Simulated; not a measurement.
## Ga2AsP under changes of volume

One of the cells (21.461 Å³/atom); the others are scaled copies at fixed shape and fractional positions:

```
CELL_PARAMETERS angstrom
1.96511 1.13456 6.41726
-1.96511 1.13456 6.41726
0.00000 -2.26911 6.41726
ATOMIC_POSITIONS crystal
As 0.87507 0.87507 0.87507
Ga 0.49751 0.49751 0.49751
Ga 0.00244 0.00244 0.00244
P 0.37498 0.37498 0.37498
```

The cell comes from a database or a generator and needn't be the stable form of this composition.

* Program: an electronic-structure code
* Functional: PBEsol
* Potentials or basis: built-in PAW
* Cutoff: 420 eV (not typed: the program's choice for these potentials)
* k mesh: 8 × 8 × 8
* Occupations: fermi-dirac, width 0.05 eV
* Spin: no spin polarisation

```csv
volume (Å³/atom),energy over the lowest point (meV/atom),pressure (GPa),gap on the mesh (eV),largest force (eV/Å)
20.174,?,?,?,?
20.603,6.46,2.9,1.18,0.057
21.032,0.98,1.2,1.06,0.039
21.461,0.00,-0.4,0.93,0.023
21.890,3.03,-1.8,0.79,0.009
22.320,9.66,-3.1,0.65,0.006
22.749,19.49,-4.2,0.51,0.019
```

**Question.** What does the run at 20.174 Å³/atom give?

**Answer.** Energy over the lowest point 16.97 meV/atom; pressure 4.9 GPa; gap on the mesh 1.20 eV; largest force 0.076 eV/Å.

Worked out: A Birch-Murnaghan fit of order 3 (a polynomial in V^(-2/3)) to the other rows has its minimum at 21.35 Å³/atom with B0 = V·E''(V) = 77 GPa and B' = 4.6 at fixed shape and positions, which overstates the stiffness. It gives 16.97 meV/atom at 20.174 Å³/atom, against the run's 16.97, and -dE/dV = 4.9 GPa, against 4.9. A parabola through the other rows of the gap, of slope -5.42 eV per unit of ln V there, extrapolates to 1.30 eV, against the run's 1.20.

Energies are extrapolated to zero smearing.

Caveats: the PAW data sets come from PBE, with cores solved anew for the run's functional, which leaves a small shift of forces and pressure.

A mesh can miss the band edges. Spin-orbit coupling on As, Ga is left out.

Cost: 7 timed runs behind this (PBEsol single point; inputs of 4 atoms) took 7.9 to 13 s of wall time each (median 9.4 s), on one thread of Intel Xeon at 2.3 GHz. Launch command: `dft run input.yaml --threads 1 --pin off --max-ram 3584MiB --backend cpu --events-out ev --progress --plain --runs-dir out`. The hosts were shared, so the times are rough. The program was a development build.
